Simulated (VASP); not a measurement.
A calculation with VASP 6.6.1 of CaSi2 (native input, structure from a POSCAR):

Contents of INCAR:

```
SYSTEM = CaSi2
PREC = Accurate
ENCUT = 520
EDIFF = 1E-6
ISMEAR = 0
SIGMA = 0.05
LREAL = .FALSE.
LASPH = .TRUE.
NELM = 80
ALGO = Fast
ISIF = 2
LWAVE = .FALSE.
LCHARG = .TRUE.
LELF = .TRUE.
LVHAR = .TRUE.
NBANDS = 16
```

Contents of KPOINTS:

```
Automatic mesh
0
G
  8 8 5
  0 0 0
```

File POSCAR:

```
CaSi2
1.0
    3.8500000000      0.0000000000      0.0000000000
   -1.9250000000      3.3341978046      0.0000000000
    0.0000000000      0.0000000000      5.2000000000
Ca Si
1 2
Direct
    0.0000000000      0.0000000000      0.0000000000
    0.6666666667      0.3333333333      0.6000000000
    0.3333333333      0.6666666667      0.4000000000
```

Potentials or basis: VASP PAW LDA potentials, release 54 (Ca_sv, Si).

The run is started by

```sh
$ cat potpaw_LDA.54/Ca_sv/POTCAR potpaw_LDA.54/Si/POTCAR > POTCAR
$ mpirun -np 1 vasp_std > vasp.out
```

Measurements of this composition are mostly on another form, of space group No. 166.

Write the same calculation in another form: ASE script, structure from a CIF.

As run:

File run.py:

```python
from ase.calculators.vasp import Vasp
from ase.dft.bandgap import bandgap
from ase.io import read

atoms = read('CaSi2.cif', primitive_cell=True, subtrans_included=False)
calc = Vasp(
    directory='calc',
    xc='lda',
    pp='LDA',
    setups='recommended',
    pp_version='54',
    prec='Accurate',
    encut=520,
    ediff=1e-06,
    ismear=0,
    sigma=0.05,
    lreal=False,
    lasph=True,
    nelm=60,
    algo='Normal',
    isif=2,
    lwave=False,
    lcharg=False,
    kpts=[8, 8, 5],
    gamma=True,
    nbands=16,
)
atoms.calc = calc

print('energy (eV):', atoms.get_potential_energy())
print('free energy (eV):', atoms.get_potential_energy(force_consistent=True))
print('forces (eV/A):')
print(atoms.get_forces())
print('stress (eV/A^3, Voigt):', atoms.get_stress())
print('Fermi level (eV):', calc.get_fermi_level())
gap, top, bottom = bandgap(calc)
print('band gap (eV):', gap, 'from (spin, k, band)', top, 'to', bottom)
```

Contents of CaSi2.cif:

```cif
data_CaSi2
_cell_length_a 3.85000000
_cell_length_b 3.85000000
_cell_length_c 5.20000000
_cell_angle_alpha 90.00000000
_cell_angle_beta 90.00000000
_cell_angle_gamma 120.00000000
_space_group_name_H-M_alt 'P-3m1'
_space_group_name_Hall '-P 3 2"'
_space_group_IT_number 164
loop_
_space_group_symop_operation_xyz
'x,y,z'
'-x,-y,-z'
'-y,x-y,z'
'y,-x+y,-z'
'-x+y,-x,z'
'x-y,x,-z'
'y,x,-z'
'-y,-x,z'
'x-y,-y,-z'
'-x+y,y,z'
'-x,-x+y,-z'
'x,x-y,z'
loop_
_atom_site_label
_atom_site_type_symbol
_atom_site_symmetry_multiplicity
_atom_site_Wyckoff_symbol
_atom_site_fract_x
_atom_site_fract_y
_atom_site_fract_z
_atom_site_occupancy
Ca1 Ca 1 a 0.0000000000 0.0000000000 0.0000000000 1
Si1 Si 2 d 0.6666666667 0.3333333333 0.6000000000 1
```

Potentials or basis: VASP PAW LDA potentials, release 54 (Ca_sv, Si).

Run with:

```console
$ python run.py
```

Both were run:

|  | native input, structure from a POSCAR | ASE script, structure from a CIF |
| --- | --- | --- |
| Pressure | -4.7 GPa | -4.7 GPa |
| Largest force | 0.847 eV/Å | 0.847 eV/Å |
| Band gap on the k mesh | none (metal or under the smearing width) | none (metal or under the smearing width) |

Keys that steer only the numerical path or the files written may differ.

Timing: of two timed runs behind this (LDA single point; inputs of 3 atoms), the shorter took 19 s of wall time and the longer 28 s, on one MPI rank of Intel Xeon 6975P-C (Granite Rapids). The hosts were shared with other jobs.
